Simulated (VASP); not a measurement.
ScCu:

```xyz
2
Lattice="3.2560 0.0000 0.0000 0.0000 3.2560 0.0000 0.0000 0.0000 3.2560" Properties=species:S:1:pos:R:3 pbc="T T T"
Cu   -0.0376   -0.0008   -0.0178
Sc    1.5863    1.6204    1.6292
```

Base run:

* Program: VASP 6.6.1
* Functional: PBEsol
* Potentials or basis: VASP PAW PBE potentials, release 64 (Cu, Sc_sv)
* Cutoff: 520 eV
* k mesh: 6 × 6 × 6
* Occupations: methfessel-paxton, width 0.05 eV
* Spin: no spin polarisation

Its results: band gap on the k mesh none (metal or under the smearing width); pressure -3.8 GPa; largest force 0.063 eV/Å.

Problem. The run is repeated on the same cell with these changes: further incar settings from ALGO = Fast; EDIFF = 1e-06; NBANDS = 18 to ALGO = Normal; EDIFF = 1e-07; NBANDS = 18. What comes out?

Solution. Band gap on the k mesh none (metal or under the smearing width); pressure -3.4 GPa; largest force 0.063 eV/Å.

Caveats: the PAW data sets were made with another functional, which shifts forces and pressure a little.

Cost: of two timed runs behind this (PBEsol single point; inputs of 2 atoms), the shorter took 18 s of wall time and the longer 20 s, on one MPI rank of Intel Xeon 6975P-C (Granite Rapids). Launch command: `mpirun -np 1 vasp_std > vasp.out`. The hosts were shared, so the times are rough.
